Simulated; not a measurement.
Density of states of CaHCl (P4/nmm, a = 3.786 Å, b = 3.786 Å, c = 6.780 Å, α = 90.00°, β = 90.00°, γ = 90.00°), in states per eV and primitive cell, averaged over bins of 0.3 eV. Theory: DFT PBE+D3(BJ), scalar-relativistic, plane waves, PAW.

Settings: cutoff 420 eV, Γ-centred mesh 6×6×4 on the computed 6-atom cell, Gaussian smearing of 0.02 eV; no spin polarisation.

The cell is relaxed at this level. The states (both spins) are summed by tetrahedra on a 9×9×6 mesh at the self-consistent density. Energies are bin centres; the table starts no lower than −8 eV and ends at 6 eV, or lower where the solved bands end.

The gap is 3.83 eV at this level, with the zero inside it.

| E − E_F (eV) | total | Cl 3p | H 1s | Ca 4s | Cl 3s |
| --- | --- | --- | --- | --- | --- |
| -5.90 | 2.56 | 1.58 | 0.47 | 0.42 | 0.03 |
| -5.60 | 6.93 | 5.82 | 0.41 | 0.52 | 0.03 |
| -5.30 | 2.49 | 2.27 | 0.06 | 0.10 | 0.02 |
| -5.00 | 2.39 | 1.97 | 0.20 | 0.14 | 0.02 |
| -4.70 | 3.83 | 3.06 | 0.45 | 0.19 | 0.03 |
| -4.40 | 5.63 | 5.05 | 0.31 | 0.10 | 0.02 |
| -4.10 | 7.36 | 6.69 | 0.33 | 0.09 | 0.02 |
| -3.80 | 6.92 | 6.42 | 0.24 | 0.04 | 0.02 |
| -3.50 | 1.90 | 1.82 | 0.03 | 0.01 | 0.00 |
| -3.20 | 0.01 | 0.01 | 0.00 | 0.00 | 0.00 |
| -2.90 | 1.08 | 0.23 | 0.73 | 0.03 | 0.00 |
| -2.60 | 7.27 | 2.39 | 4.18 | 0.23 | 0.02 |
| -2.30 | 3.05 | 0.75 | 2.02 | 0.05 | 0.00 |
| -2.00 | 1.92 | 0.15 | 1.53 | 0.01 | 0.00 |
| -1.70 | 0.00 | 0.00 | 0.00 | 0.00 | 0.00 |
| -1.40 | 0.00 | 0.00 | 0.00 | 0.00 | 0.00 |
| -1.10 | 0.00 | 0.00 | 0.00 | 0.00 | 0.00 |
| -0.80 | 0.00 | 0.00 | 0.00 | 0.00 | 0.00 |
| -0.50 | 0.00 | 0.00 | 0.00 | 0.00 | 0.00 |
| -0.20 | 0.00 | 0.00 | 0.00 | 0.00 | 0.00 |
| 0.10 | 0.00 | 0.00 | 0.00 | 0.00 | 0.00 |
| 0.40 | 0.00 | 0.00 | 0.00 | 0.00 | 0.00 |
| 0.70 | 0.00 | 0.00 | 0.00 | 0.00 | 0.00 |
| 1.00 | 0.00 | 0.00 | 0.00 | 0.00 | 0.00 |
| 1.30 | 0.00 | 0.00 | 0.00 | 0.00 | 0.00 |
| 1.60 | 0.00 | 0.00 | 0.00 | 0.00 | 0.00 |
| 1.90 | 0.01 | 0.00 | 0.00 | 0.00 | 0.00 |
| 2.20 | 0.23 | 0.00 | 0.00 | 0.00 | 0.00 |
| 2.50 | 0.55 | 0.00 | 0.00 | 0.02 | 0.00 |
| 2.80 | 2.84 | 0.02 | 0.01 | 0.33 | 0.01 |
| 3.10 | 5.09 | 0.05 | 0.02 | 0.47 | 0.04 |
| 3.40 | 7.33 | 0.09 | 0.02 | 0.51 | 0.04 |
| 3.70 | 3.91 | 0.06 | 0.01 | 0.26 | 0.02 |
| 4.00 | 4.45 | 0.07 | 0.03 | 0.22 | 0.02 |
| 4.30 | 7.07 | 0.09 | 0.04 | 0.34 | 0.05 |
| 4.60 | 6.18 | 0.08 | 0.03 | 0.23 | 0.02 |
| 4.90 | 8.60 | 0.11 | 0.06 | 0.43 | 0.03 |
| 5.20 | 9.43 | 0.11 | 0.06 | 0.25 | 0.02 |
| 5.50 | 5.11 | 0.07 | 0.07 | 0.28 | 0.02 |
| 5.80 | 4.81 | 0.12 | 0.16 | 1.28 | 0.05 |

The columns after the total are the main Löwdin projections on the occupied valence shells of the potentials; 2 others are left out. The rest of the total lies in those, in shells that are empty in the free atom, which aren't projected, and between the atoms.

Cost: 1 run of about 0.64 core-minutes, on Intel Xeon Platinum 8488C (Sapphire Rapids) (shared hosts).